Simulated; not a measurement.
input.yaml

```yaml
crystal:
  lattice:
    - [7.491756288, 0.0, 0.0]
    - [-3.745878144, 6.4880512644, 0.0]
    - [0.0, 0.0, 5.9412919453]
  atoms:
    - { symbol: Cr, position: [0.0, 0.0, 0.5], spin: 2.84 }
    - { symbol: Cr, position: [0.0, 0.5, 0.5], spin: 2.84 }
    - { symbol: Cr, position: [0.5, 0.0, 0.5], spin: 2.84 }
    - { symbol: Cr, position: [0.5, 0.5, 0.5], spin: 2.84 }
    - { symbol: Te, position: [0.1666666667, 0.3333333333, 0.2379199246], spin: -0.14 }
    - { symbol: Te, position: [0.1666666667, 0.8333333333, 0.2379199246], spin: -0.14 }
    - { symbol: Te, position: [0.6666666667, 0.3333333333, 0.2379199246], spin: -0.14 }
    - { symbol: Te, position: [0.6666666667, 0.8333333333, 0.2379199246], spin: -0.14 }
    - { symbol: Te, position: [0.3333333333, 0.1666666667, 0.7620800754], spin: -0.14 }
    - { symbol: Te, position: [0.3333333333, 0.6666666667, 0.7620800754], spin: -0.14 }
    - { symbol: Te, position: [0.8333333333, 0.1666666667, 0.7620800754], spin: -0.14 }
    - { symbol: Te, position: [0.8333333333, 0.6666666667, 0.7620800754], spin: -0.14 }
basis:
  ecutwfc: 420
kpoints:
  mp_grid: { grid: [6, 6, 6] }
hamiltonian:
  xc: pbe
  dispersion: d3bj
scf:
  occupations: { method: gaussian, width: 0.1 }
output:
  forces: true
  stress: true
  eigenvalues: true
  populations: true
magnetization:
  spin_polarized: true
```

Launched with
```bash
dft run input.yaml --threads 2 --pin off --max-ram 5120MiB --backend cpu --events-out ev --progress --plain --runs-dir out
```

Level of theory: DFT PBE+D3(BJ), scalar-relativistic, plane waves, PAW.

Part of what the program printed, abridged (iterations and final results):

```
SCF iter   1: F=—  HF=-69361.398992 eV  |F-HF|=—  |Δ(HF+E_count)|=         —  Δρ=4.11e-2 (↑4.11e-2 ↓2.83e-2) dr2=1.31e1  dr2_m=3.90e-1  M=8.914 μB ∫|m|=11.068 μB  β_m=0.30  ethr=3.10e-3  ⟨swp⟩=6.5  Hψ=30340  notcnv=0  defer=45
Mixer restart at iter 1: flushing history
spin=Collinear: Kerker preconditioning applied to the charge; magnetization (m = ρ↑ − ρ↓) channel mixes plain (no charge-response kernel on spin).
SCF iter   2: F=—  HF=-69359.698153 eV  |F-HF|=—  |Δ(HF+E_count)|=    1.70e0  Δρ=2.05e-2 (↑1.49e-2 ↓2.05e-2) dr2=3.26e0  dr2_m=2.30e-1  M=9.321 μB ∫|m|=11.968 μB  β_m=0.41  ethr=3.10e-3  ⟨swp⟩=3.0  Hψ=16004  notcnv=0  defer=1015
SCF iter   3: F=—  HF=-69359.261724 eV  |F-HF|=—  |Δ(HF+E_count)|=   4.36e-1  Δρ=1.11e-2 (↑1.08e-2 ↓1.11e-2) dr2=6.58e-1  dr2_m=2.14e-1  M=9.519 μB ∫|m|=12.665 μB  β_m=0.70  ethr=1.77e-3  ⟨swp⟩=2.0  Hψ=10494  notcnv=0  defer=1040
SCF iter   4: F=—  HF=-69359.214427 eV  |F-HF|=—  |Δ(HF+E_count)|=   4.73e-2  Δρ=3.55e-3 (↑3.55e-3 ↓1.36e-3) dr2=1.63e-1  dr2_m=7.03e-3  M=9.601 μB ∫|m|=13.015 μB  β_m=0.85  ethr=3.58e-4  ⟨swp⟩=2.6  Hψ=13713  notcnv=0  defer=1033
SCF iter   5: F=—  HF=-69359.188843 eV  |F-HF|=—  |Δ(HF+E_count)|=   2.56e-2  Δρ=8.78e-4 (↑8.78e-4 ↓6.30e-4) dr2=1.54e-2  dr2_m=1.58e-4  M=9.578 μB ∫|m|=12.972 μB  β_m=0.93  ethr=8.85e-5  ⟨swp⟩=2.1  Hψ=10500  notcnv=0  defer=1029
SCF iter   6: F=—  HF=-69359.193888 eV  |F-HF|=—  |Δ(HF+E_count)|=   5.04e-3  Δρ=1.39e-3 (↑1.39e-3 ↓4.71e-4) dr2=1.03e-2  dr2_m=6.76e-4  M=9.562 μB ∫|m|=12.958 μB  β_m=0.96  ethr=8.39e-6  ⟨swp⟩=2.2  Hψ=9905  notcnv=0  defer=1012
SCF iter   7: F=—  HF=-69359.194810 eV  |F-HF|=—  |Δ(HF+E_count)|=   9.22e-4  Δρ=1.54e-4 (↑1.54e-4 ↓1.40e-4) dr2=3.55e-4  dr2_m=9.56e-6  M=9.573 μB ∫|m|=12.989 μB  β_m=0.98  ethr=5.57e-6  ⟨swp⟩=2.0  Hψ=12573  notcnv=0  defer=1005
SCF iter   8: F=—  HF=-69359.194869 eV  |F-HF|=—  |Δ(HF+E_count)|=   5.90e-5  Δρ=1.72e-4 (↑1.72e-4 ↓6.43e-5) dr2=2.31e-4  dr2_m=9.21e-6  M=9.575 μB ∫|m|=12.991 μB  β_m=0.96  ethr=1.93e-7  ⟨swp⟩=2.5  Hψ=13584  notcnv=0  defer=1005
SCF iter   9: F=—  HF=-69359.194919 eV  |F-HF|=—  |Δ(HF+E_count)|=   5.08e-5  Δρ=4.40e-5 (↑4.40e-5 ↓2.19e-5) dr2=2.22e-5  dr2_m=5.54e-7  M=9.574 μB ∫|m|=12.988 μB  β_m=0.98  ethr=1.26e-7  ⟨swp⟩=2.0  Hψ=9703  notcnv=0  defer=1006
SCF iter  10: F=—  HF=-69359.194918 eV  |F-HF|=—  |Δ(HF+E_count)|=   1.03e-6  Δρ=7.10e-6 (↑7.10e-6 ↓6.72e-6) dr2=8.44e-7  dr2_m=3.36e-9  M=9.574 μB ∫|m|=12.988 μB  β_m=0.99  ethr=1.21e-8  ⟨swp⟩=2.0  Hψ=9890  notcnv=0  defer=1007
SCF iter  11: F=—  HF=-69359.194919 eV  |F-HF|=—  |Δ(HF+E_count)|=   2.74e-7  Δρ=9.98e-6 (↑9.98e-6 ↓4.69e-6) dr2=1.00e-6  dr2_m=2.10e-8  M=9.574 μB ∫|m|=12.987 μB  β_m=0.99  ethr=4.59e-10  ⟨swp⟩=2.0  Hψ=14053  notcnv=0  defer=1007
SCF iter  12: F=—  HF=-69359.194919 eV  |F-HF|=—  |Δ(HF+E_count)|=   1.61e-7  Δρ=3.34e-6 (↑3.34e-6 ↓1.42e-6) dr2=9.49e-8  dr2_m=2.85e-9  M=9.574 μB ∫|m|=12.988 μB  β_m=0.90  ethr=4.59e-10  ⟨swp⟩=2.0  Hψ=9811  notcnv=0  defer=1007
SCF iter  13: F=-69359.194919 eV  HF=-69359.194919 eV  |F-HF|=8.69e-8  |Δ(HF+E_count)|=   1.63e-9  Δρ=3.06e-6 (↑3.06e-6 ↓1.49e-6) dr2=9.10e-8  dr2_m=1.80e-9  M=9.574 μB ∫|m|=12.988 μB  ethr=5.16e-11  ⟨swp⟩=9.9  Hψ=41818  notcnv=0
SCF 1 converged in 13 iterations: F = -69359.194919 eV  dr2 = 9.10e-8
SCF converged after 13 iterations
Magnetization: 9.5740 μB (96.7870 up, 87.2130 down)
Absolute magnetization: 13.0031 μB (∫|ρ↑−ρ↓|, with the PAW one-centre terms)
Spin contamination: 0.9426 ħ² per cell (⟨S²⟩ above its minimum at these occupations)
Per-site moments (μB) at R_I (Å): [(2.58582263, 1.09927523), (2.58582263, 1.09927523), (2.58582263, 1.09927523), (2.58582263, 1.09927523), (-0.12929974, 1.09927523), (-0.12929974, 1.09927523), (-0.12929974, 1.09927523), (-0.12929974, 1.09927523), (-0.12929974, 1.09927523), (-0.12929974, 1.09927523), (-0.12929974, 1.09927523), (-0.12929974, 1.09927523)]
Free energy (F): -69359.194919 eV
Harris-Foulkes:  -69359.194919 eV  (|F-HF|=8.69e-8)
Internal energy: -69359.170398 eV  (E = F + TS)
E sigma→0 (E₀):  -69359.182658 eV
Entropy (-TS):   -0.024521 eV (-2.043 meV/atom)
Fermi energy:    11.489343 eV
--- Per-component energies (eV) ---
  E_band       = -2713.966791
  E_kinetic    = 2822.047473
  E_local      = -16225.393066  (includes V_loc(G=0)·N_el)
  E_nonlocal   = -2149.470845
  E_hartree    = 9201.401158
  E_xc         = -1552.937043
  E_vxc        = -1545.767268  (∫ρ·V_xc dr)
  E_paw        = -42093.297623  (= ΣΔE_a)
  E_vpaw       = -4018.156655  (= ΣTr[D̂ρ^β])
  E_aug_tail   = 0.000049  (compensation charges beyond the density's cutoff)
  E_ewald      = -19354.963629
  E_disp       = -6.556872  (pairwise vdW)
  E_smearing   = -0.024521  (= −TS)
--- Forces (eV/Å), atoms counted from 1 ---
  atom   1  Cr     0.00000000     0.00000000     0.00000000
  atom   2  Cr     0.00000000     0.00000000     0.00000000
  atom   3  Cr     0.00000000     0.00000000     0.00000000
  atom   4  Cr     0.00000000     0.00000000     0.00000000
  atom   5  Te     0.00000000     0.00000000    -0.00022712
  atom   6  Te     0.00000000     0.00000000    -0.00022712
  atom   7  Te     0.00000000     0.00000000    -0.00022712
  atom   8  Te     0.00000000     0.00000000    -0.00022712
  atom   9  Te     0.00000000     0.00000000     0.00022712
  atom  10  Te     0.00000000     0.00000000     0.00022712
  atom  11  Te     0.00000000     0.00000000     0.00022712
  atom  12  Te     0.00000000     0.00000000     0.00022712
--- Stress (GPa, compression-positive) ---
       -0.000293       0.000000       0.000000
        0.000000      -0.000293       0.000000
        0.000000       0.000000      -0.006513
  P = ⅓ Tr σ = -0.0024 GPa (-0.024 kbar)
--- Band table (eV; the first three rows and the last of 68) ---
  k-point 0 ↑: bands = ["-60.9305", "-60.9299", "-60.9299", "-60.9299", "-32.3173", "-32.3173", "-32.3173", "-32.3100", "-32.3100", "-32.3100", "-32.3070", "-32.3070", "-32.3049", "-32.3046", "-32.3046", "-32.3046", "-25.1231", "-25.1231", "-25.1231", "-25.1227", "-25.1227", "-25.1152", "-25.1152", "-25.1152", "-25.1151", "-25.1151", "-25.1151", "-25.1149", "-25.1149", "-25.1102", "-25.1102", "-25.1102", "-25.1090", "-25.1090", "-25.1090", "-25.1056", "-25.1056", "-25.1021", "-25.1021", "-25.1021", "-25.1020", "-25.1020", "-25.1020", "-25.1005", "-25.0988", "-25.0988", "-25.0978", "-25.0966", "-25.0966", "-25.0966", "-25.0939", "-25.0939", "-25.0939", "-25.0917", "-25.0917", "-25.0917", "-1. ...
  k-point 1 ↑: bands = ["-60.9305", "-60.9299", "-60.9299", "-60.9299", "-32.3173", "-32.3173", "-32.3173", "-32.3100", "-32.3100", "-32.3100", "-32.3070", "-32.3070", "-32.3049", "-32.3046", "-32.3046", "-32.3046", "-25.1226", "-25.1226", "-25.1226", "-25.1221", "-25.1221", "-25.1160", "-25.1160", "-25.1160", "-25.1157", "-25.1157", "-25.1157", "-25.1153", "-25.1153", "-25.1093", "-25.1093", "-25.1093", "-25.1088", "-25.1088", "-25.1088", "-25.1054", "-25.1054", "-25.1029", "-25.1029", "-25.1029", "-25.1018", "-25.1018", "-25.1018", "-25.1003", "-25.0993", "-25.0993", "-25.0979", "-25.0970", "-25.0970", "-25.0970", "-25.0936", "-25.0936", "-25.0936", "-25.0913", "-25.0913", "-25.0913", "-1. ...
  k-point 2 ↑: bands = ["-60.9305", "-60.9299", "-60.9299", "-60.9299", "-32.3173", "-32.3173", "-32.3173", "-32.3100", "-32.3100", "-32.3100", "-32.3070", "-32.3070", "-32.3049", "-32.3046", "-32.3046", "-32.3046", "-25.1213", "-25.1213", "-25.1213", "-25.1204", "-25.1204", "-25.1171", "-25.1171", "-25.1171", "-25.1171", "-25.1171", "-25.1171", "-25.1163", "-25.1163", "-25.1082", "-25.1082", "-25.1082", "-25.1079", "-25.1079", "-25.1079", "-25.1049", "-25.1049", "-25.1049", "-25.1048", "-25.1048", "-25.1010", "-25.1010", "-25.1010", "-25.1005", "-25.1005", "-25.1000", "-25.0982", "-25.0981", "-25.0981", "-25.0981", "-25.0927", "-25.0927", "-25.0927", "-25.0908", "-25.0908", "-25.0908", "-1. ...
  k-point 33 ↓: bands = ["-58.2393", "-58.2393", "-58.2393", "-58.2389", "-29.7087", "-29.7082", "-29.7082", "-29.7082", "-29.6412", "-29.6412", "-29.6394", "-29.6394", "-29.6394", "-29.6356", "-29.6356", "-29.6356", "-25.1529", "-25.1529", "-25.1529", "-25.1486", "-25.1486", "-25.1486", "-25.1466", "-25.1466", "-25.1461", "-25.1461", "-25.1461", "-25.1461", "-25.1450", "-25.1450", "-25.1450", "-25.1440", "-25.1364", "-25.1364", "-25.1364", "-25.1360", "-25.1357", "-25.1357", "-25.1355", "-25.1355", "-25.1355", "-25.1338", "-25.1333", "-25.1333", "-25.1333", "-25.1330", "-25.1330", "-25.1330", "-25.1248", "-25.1248", "-25.1248", "-25.1237", "-25.1237", "-25.1237", "-25.1215", "-25.1215", "0. ...
--- Löwdin populations: 12 sites ---
  site symbol q [e]    m [muB]
     0     Cr     13.6949     2.8757
     1     Cr     13.6949     2.8757
     2     Cr     13.6949     2.8757
     3     Cr     13.6949     2.8757
     4     Te     16.0582    -0.2482
     5     Te     16.0582    -0.2482
     6     Te     16.0582    -0.2482
     7     Te     16.0582    -0.2482
     8     Te     16.0582    -0.2482
     9     Te     16.0582    -0.2482
    10     Te     16.0582    -0.2482
    11     Te     16.0582    -0.2482
  spilling = 0.004103 (of n_electrons = 184.000000)
```

Self-consistency was reached.

It took 63 s on 2 threads of Intel(R) Xeon(R) Platinum 8559C (Emerald Rapids), on a shared host, peak memory 1.9 GiB.

Spin-orbit coupling is left out, which matters for the bands of heavy elements. Moments started parallel, and an antiferromagnetic order may lie lower.